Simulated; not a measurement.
Crystal: SrPb.

```
CELL_PARAMETERS angstrom
2.50900 -6.11500 0.00000
2.50900 6.11500 0.00000
0.00000 0.00000 4.64800
ATOMIC_POSITIONS crystal
Pb 0.42200 0.57800 0.25000
Pb 0.57800 0.42200 0.75000
Sr 0.13200 0.86800 0.25000
Sr 0.86800 0.13200 0.75000
```

Base run:

```yaml
Program: an electronic-structure code
Functional: r2SCAN
Potentials_or_basis: built-in PAW
Cutoff: "500 eV (not typed: the program's choice for these potentials)"
k_mesh: 4 × 4 × 4
Occupations: fermi-dirac, width 0.05 eV
Spin: no spin polarisation
```

Its results: band gap on the k mesh none (metal or under the smearing width); pressure 1.6 GPa; largest force 0.526 eV/Å.

The run is repeated on the same cell with these changes: functional from r2SCAN to PBEsol; cutoff from 500 eV (not typed: the program's choice for these potentials) to 420 eV (not typed: the program's choice for these potentials). What comes out?

Band gap on the k mesh none (metal or under the smearing width); pressure 0.5 GPa; largest force 0.484 eV/Å.

Caveats: spin-orbit coupling is left out, which moves the levels of the heavy elements; the PAW data sets come from PBE, with cores solved anew for the run's functional, which leaves a small shift of forces and pressure.

Wall times with 4 atoms in the input: PBEsol band structure, 12 s; r2SCAN band structure, 22 s. They ran on 2 threads of Arm Neoverse V2. The times give a sense of scale, and aren't a controlled comparison. The hosts were shared with other jobs. The program was a development build.
